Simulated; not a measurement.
ZnSnN2: ⁶⁷Zn NMR of the central transition

Cell: a Materials Project structure (computed, not necessarily an observed phase).

Space group Pna2_1 (No. 33); a = 5.8543, b = 6.7375, c = 5.4806 Å.

```
site  Wyckoff  site symmetry       x       y       z
  Zn       4a              1  0.5831  0.8749  0.9988
  Sn       4a              1  0.5884  0.3751  0.9993
  N9       4a              1  0.5824  0.3744  0.3784
 N13       4a              1  0.5797  0.8758  0.3736
```

One atom of each set is listed.

All values are calculated (DFT, PBE, plane waves and PAW, scalar-relativistic, 420 eV cutoff, Γ-centred 5×4×5 k-points, Fermi–Dirac smearing 0.02 eV), not measured.

⁶⁷Zn has I = 5/2 and Q = 122.0 mb (Pyykkö 2018); at 35.2 T its Larmor frequency is ν₀ = 94.0 MHz. Only the quadrupole interaction is simulated: positions count from each site's isotropic chemical shift, and J coupling is left out, as are shift anisotropy and dipolar coupling, which fast spinning averages.

Simulated pattern of one Zn site (fast magic-angle spinning, Gaussian broadening 0.01 kHz):

offset (kHz), height and a bar:
```
  -0.7356          0 
  -0.7159          0 
  -0.6961          4 #
  -0.6764          8 ##
  -0.6566          8 ##
  -0.6369          8 ##
  -0.6171          8 ###
  -0.5974         16 #####
  -0.5776         22 #######
  -0.5579         23 #######
  -0.5381         24 #######
  -0.5184         25 #######
  -0.4986         26 ########
  -0.4789         27 ########
  -0.4591         29 #########
  -0.4393         32 #########
  -0.4196         35 ##########
  -0.3998         40 ############
  -0.3801         85 #########################
  -0.3603        100 ##############################
  -0.3406         76 #######################
  -0.3208         70 #####################
  -0.3011         70 #####################
  -0.2813         75 ######################
  -0.2616         93 ############################
  -0.2418         73 ######################
  -0.2221         61 ##################
  -0.2023         54 ################
  -0.1826         49 ###############
  -0.1628         45 ##############
  -0.1430         42 #############
  -0.1233         40 ############
  -0.1035         38 ###########
  -0.0838         36 ###########
  -0.0640         34 ##########
  -0.0443         33 ##########
  -0.0245         31 #########
  -0.0048          8 ##
   0.0150          0 
   0.0347          0
```

(1) Which |C_Q| and η does the pattern imply?

Results:

(1) The pattern spans 0.687 kHz before broadening and its centre of gravity is at -0.298 kHz, which fixes P_Q; the places of the horns and steps fix η. That gives P_Q = 2.16 MHz, |C_Q| = 2.01 MHz and η = 0.67. The sign of C_Q can't be read from the pattern.

With a gap of 0.2 eV on this mesh, small gradients can still move by 0.1 × 10²¹ V/m² or more as the k-mesh gets denser.

Hardware: 1 thread of Intel Xeon Processor @ 2.50GHz (Skylake/Cascade Lake) (x86_64; 62 cores open to the job, memory cap 3.0 GiB, no GPU), a shared host with a load of 0.9 a core. Wall time 2.3 min, CPU time 2.2 min, peak memory 0.7 GiB.
